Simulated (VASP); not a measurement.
Crystal: VRu.

```
Ru V
1.0
     2.99000    0.00000    0.00000
     0.00000    2.99000    0.00000
     0.00000    0.00000    2.99000
Ru V
1 1
Cartesian
  0.0000 0.0000 0.0000
  1.4950 1.4950 1.4950
```

| Property | Result |
| --- | --- |
| Program | VASP 6.6.1 |
| Task | relaxation of cell and atoms |
| Functional | PBE |
| Potentials or basis | VASP PAW PBE potentials, release 64 (Ru_pv, V_sv) |
| Cutoff | 600 eV |
| k mesh | 7 × 7 × 7 |
| Occupations | fermi-dirac, width 0.05 eV |
| Spin | collinear spin, ferromagnetic start |
| Starting moments | [1.0, 2.0] μB |
| Hubbard terms | Ru d U = 8 eV, V d U = 8 eV |

At the start: pressure 48.3 GPa; volume 13.37 Å³/atom.

**Question.** How do energy, volume and symmetry change on relaxing?

**Answer.** Over 12 steps the energy falls by 507.8 meV/atom and the volume is 23.74 Å³/atom (+77.6 %); space group Pm-3m (No. 221, to 0.05 Å); moment 5.64 μB per cell.

Step by step:
```tsv
step	energy change (eV)	largest force (eV/Å)	pressure (GPa)	volume (Å³)
1	0.0000	0.0000	48.34	26.73
2	-0.1991	0.0000	-4.30	45.56
3	-0.9301	0.0000	6.34	42.69
4	-0.9816	0.0000	3.72	44.34
5	-0.9932	0.0000	2.98	44.90
6	-0.9980	0.0000	2.62	45.18
7	-1.0089	0.0000	1.58	46.02
8	-1.0097	0.0000	1.45	46.11
9	-1.0119	0.0000	1.15	46.39
10	-1.0147	0.0000	0.55	46.94
11	-1.0144	0.0000	-0.59	48.06
12	-1.0155	0.0000	-0.04	47.47
```

Final structure:
```
Ru V
1.0
     3.62091    0.00000    0.00000
     0.00000    3.62091    0.00000
     0.00000    0.00000    3.62091
Ru V
1 1
Cartesian
  0.0000 0.0000 0.0000
  1.8105 1.8105 1.8105
```

Caveat: the electronic state changed during the relaxation; the volume moved by over 15 % at a fixed basis, so the end points are rough; the U is typed as a test and isn't derived for this compound.

Run time: the PBE+U cell relaxation behind this (2 atoms in its input) took 6.9 min of wall time on one MPI rank of AMD EPYC 7R43 (Zen 3). The command was `mpirun -np 1 vasp_std > vasp.out`. The host was shared, so the time is rough.
